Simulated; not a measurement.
# Mo3Sb7: the cost of one run

Program: an electronic-structure code. Level of theory: DFT PBE, scalar-relativistic, plane waves, PAW. These are calculated values, not measurements.

## Step 1: The starting structure

It takes space group Im-3m (No. 229, cubic). The conventional cell has a = 9.621 Å, b = 9.621 Å, c = 9.621 Å, α = 90.00°, β = 90.00°, γ = 90.00°. Sb (site symmetry -4m2) has 4 Mo at 2.85 Å as nearest neighbours. Around Sb (site symmetry 3m) lie 3 Mo at 2.79 Å and 4 Sb at 2.98 to 3.09 Å. Around Mo (site symmetry 4mm) lie 8 Sb at 2.79 to 2.85 Å and 1 Mo at 3.05 Å.

Coordinates:

```cif
data_structure
_symmetry_space_group_name_H-M 'P 1'
_symmetry_Int_Tables_number 1
_cell_length_a 8.3319
_cell_length_b 8.3319
_cell_length_c 8.3319
_cell_angle_alpha 109.471
_cell_angle_beta 109.471
_cell_angle_gamma 109.471
_cell_volume 445.25
loop_
_atom_site_label
_atom_site_type_symbol
_atom_site_fract_x
_atom_site_fract_y
_atom_site_fract_z
_atom_site_occupancy
Sb1 Sb 0.75000 0.25000 0.50000 1
Sb2 Sb 0.50000 0.25000 0.75000 1
Sb3 Sb 0.50000 0.75000 0.25000 1
Sb4 Sb 0.25000 0.50000 0.75000 1
Sb5 Sb 0.75000 0.50000 0.25000 1
Sb6 Sb 0.25000 0.75000 0.50000 1
Sb7 Sb 0.32103 0.32103 0.32103 1
Sb8 Sb 0.00000 0.00000 0.32103 1
Sb9 Sb 0.32103 0.00000 0.00000 1
Sb10 Sb 0.00000 0.32103 0.00000 1
Sb11 Sb 0.67897 0.00000 0.00000 1
Sb12 Sb 0.00000 0.67897 0.00000 1
Sb13 Sb 0.00000 0.00000 0.67897 1
Sb14 Sb 0.67897 0.67897 0.67897 1
Mo1 Mo 0.34151 0.34151 0.00000 1
Mo2 Mo 0.00000 0.34151 0.34151 1
Mo3 Mo 0.00000 0.65849 0.65849 1
Mo4 Mo 0.65849 0.00000 0.65849 1
Mo5 Mo 0.34151 0.00000 0.34151 1
Mo6 Mo 0.65849 0.65849 0.00000 1
```

## Step 2: Full relaxation

File input.yaml:

```yaml
crystal:
  lattice:
    - [-4.810407904, 4.810407904, 4.810407904]
    - [4.810407904, -4.810407904, 4.810407904]
    - [4.810407904, 4.810407904, -4.810407904]
  atoms:
    - { symbol: Sb, position: [0.75, 0.25, 0.5] }
    - { symbol: Sb, position: [0.5, 0.25, 0.75] }
    - { symbol: Sb, position: [0.5, 0.75, 0.25] }
    - { symbol: Sb, position: [0.25, 0.5, 0.75] }
    - { symbol: Sb, position: [0.75, 0.5, 0.25] }
    - { symbol: Sb, position: [0.25, 0.75, 0.5] }
    - { symbol: Sb, position: [0.32102784, 0.32102784, 0.32102784] }
    - { symbol: Sb, position: [0.0, 0.0, 0.32102784] }
    - { symbol: Sb, position: [0.32102784, 0.0, 0.0] }
    - { symbol: Sb, position: [0.0, 0.32102784, 0.0] }
    - { symbol: Sb, position: [0.67897216, 0.0, 0.0] }
    - { symbol: Sb, position: [0.0, 0.67897216, 0.0] }
    - { symbol: Sb, position: [0.0, 0.0, 0.67897216] }
    - { symbol: Sb, position: [0.67897216, 0.67897216, 0.67897216] }
    - { symbol: Mo, position: [0.34151295, 0.34151295, 0.0] }
    - { symbol: Mo, position: [0.0, 0.34151295, 0.34151295] }
    - { symbol: Mo, position: [0.0, 0.65848705, 0.65848705] }
    - { symbol: Mo, position: [0.65848705, 0.0, 0.65848705] }
    - { symbol: Mo, position: [0.34151295, 0.0, 0.34151295] }
    - { symbol: Mo, position: [0.65848705, 0.65848705, 0.0] }
basis:
  ecutwfc: 420
  ecutrho_ratio: 4
kpoints:
  mp_grid: { grid: [6, 6, 6] }
hamiltonian:
  xc: pbe
scf:
  occupations: { method: gaussian, width: 0.05 }
output:
  forces: true
  stress: true
  eigenvalues: true
relax:
  f_tol: 0.01
  max_steps: 60
  cell: { stress_tol: 0.04 }
```

The run is started by

```bash
$ dft run input.yaml --threads 4 --pin off --max-ram 10240MiB --backend cpu --events-out ev --progress --plain --runs-dir out
```

Q: Estimate wall time and peak memory on 4 threads of Arm Neoverse V1, shared host.

About 2.9 min, with a peak of 2.3 GiB.
